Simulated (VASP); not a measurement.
The system is Eu2O3.

```
Eu O
1.0
     3.78830    0.00000    0.00000
    -1.89415    3.28076    0.00000
     0.00000    0.00000    5.82084
Eu O
2 3
Direct
  0.33333 0.66667 0.24244
  0.66667 0.33333 0.75756
  0.33333 0.66667 0.65110
  0.66667 0.33333 0.34890
  0.00000 0.00000 0.00000
```

Measurements of this composition are mostly on another form, of space group No. 206.

- Program: VASP 6.6.1
- Task: relaxation of cell and atoms
- Functional: PBE
- Potentials or basis: VASP PAW PBE potentials, release 64 (Eu, O)
- Cutoff: 580 eV
- k mesh: 6 × 6 × 4
- Occupations: fermi-dirac, width 0.05 eV
- Spin: collinear spin, ferromagnetic start
- Starting moments: [7.0, 7.0, 0.0, 0.0, 0.0] μB

At the start: pressure 1.5 GPa; volume 14.47 Å³/atom.

Problem. How do energy, volume and symmetry change on relaxing?

Solution. Over 24 steps the energy falls by 2.5 meV/atom and the volume is 14.74 Å³/atom (+1.9 %); space group P-3m1 (No. 164, to 0.05 Å); moment 12.00 μB per cell.

Step by step:
```
step  energy change (eV)  largest force (eV/Å)  pressure (GPa)  volume (Å³)
   1              0.0000                0.0971            1.52        72.34
   2             -0.0058                0.1337           -0.75        73.79
   3             -0.0063                0.1273           -0.39        73.50
   4             -0.0095                0.0691           -0.20        73.58
   5             -0.0104                0.0989           -0.06        73.64
   6             -0.0118                0.0611            0.04        73.61
   7             -0.0123                0.0162            0.13        73.57
   8             -0.0123                0.0211            0.12        73.57
   9             -0.0122                0.0415            0.06        73.59
  10             -0.0123                0.0244            0.10        73.58
  11             -0.0123                0.0216            0.10        73.57
  12             -0.0124                0.0146           -0.09        73.70
  13             -0.0124                0.0137           -0.12        73.68
  14             -0.0124                0.0128           -0.11        73.65
  15             -0.0123                0.0173           -0.07        73.61
  16             -0.0124                0.0093            0.05        73.61
  17             -0.0123                0.0176            0.07        73.60
  18             -0.0124                0.0072            0.05        73.61
  19             -0.0124                0.0034            0.05        73.61
  20             -0.0124                0.0014            0.05        73.61
  21             -0.0124                0.0037            0.04        73.61
  22             -0.0124                0.0024            0.02        73.65
  23             -0.0124                0.0041            0.02        73.67
  24             -0.0124                0.0044           -0.03        73.68
```

Final structure:
```xyz
5
Lattice="3.7806 0.0000 0.0000 -1.8903 3.2741 0.0000 0.0000 0.0000 5.9527" Properties=species:S:1:pos:R:3 pbc="T T T"
Eu    0.0000    2.1828    1.4595
Eu    1.8903    1.0914    4.4933
O     0.0000    2.1828    3.8561
O     1.8903    1.0914    2.0967
O     0.0000    0.0000    0.0000
```

Caveat: without U or exact exchange the f levels are misplaced, which can close gaps and shift moments and volumes.

The PBE cell relaxation behind this (5 atoms in its input) took 27 min (wall time) on one MPI rank of Intel Xeon Platinum 8559C (Emerald Rapids). Launch command: `mpirun -np 1 vasp_std > vasp.out`. The host was shared, so the time is rough.
